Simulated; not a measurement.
**InGaP2: phonons across the zone**

Level of theory: DFT PBEsol, scalar-relativistic, plane waves, PAW. Cutoff 420 eV, 12×12×12 k-points (Γ-centred), fixed occupations. No spin polarisation. Phonons by linear response, acoustic sum rule imposed.

Equilibrium structure at this level:
```
In Ga P
1.0
     1.99947    1.15440    6.56143
    -1.99947    1.15440    6.56143
     0.00000   -2.30879    6.56143
In Ga P
1 1 2
Direct
  0.50072 0.50072 0.50072
  0.00006 0.00006 0.00006
  0.11936 0.11936 0.11936
  0.62986 0.62986 0.62986
```

The run warned that the force constants aren't converged on this k mesh, so the frequencies and all that is formed from them are rough.

Force constants from linear response on a 3×3×3 q mesh.

(1) Is the structure dynamically stable on this mesh?

(2) Give the frequencies (cm⁻¹; i marks imaginary ones) at the irreducible q points, in fractions of the reciprocal vectors, the Γ row without the LO field.

## Answers

(1) Yes, on this mesh: no mode is imaginary.

(2)
```
                 q star frequencies
 0.000 0.000 0.000     1       0 0 0 63 63 194 314 314 323 325 325 352
 0.000 0.000 0.333     6  59 78 91 107 151 183 306 308 324 333 356 362
 0.000 0.333 0.333     6   51 58 87 95 167 192 308 310 327 334 347 359
0.000 0.333 -0.333     6  75 86 99 126 178 185 291 311 326 337 355 365
 0.333 0.333 0.333     2    39 39 60 60 93 169 314 314 325 325 338 372
0.333 0.333 -0.333     6   59 73 90 94 168 179 308 310 328 334 349 362
```

Whether InGaP2 exists in this form wasn't checked.

Cost: 1 run of about 2.5 core-hours, on Intel Xeon 6975P-C (Granite Rapids) (shared hosts).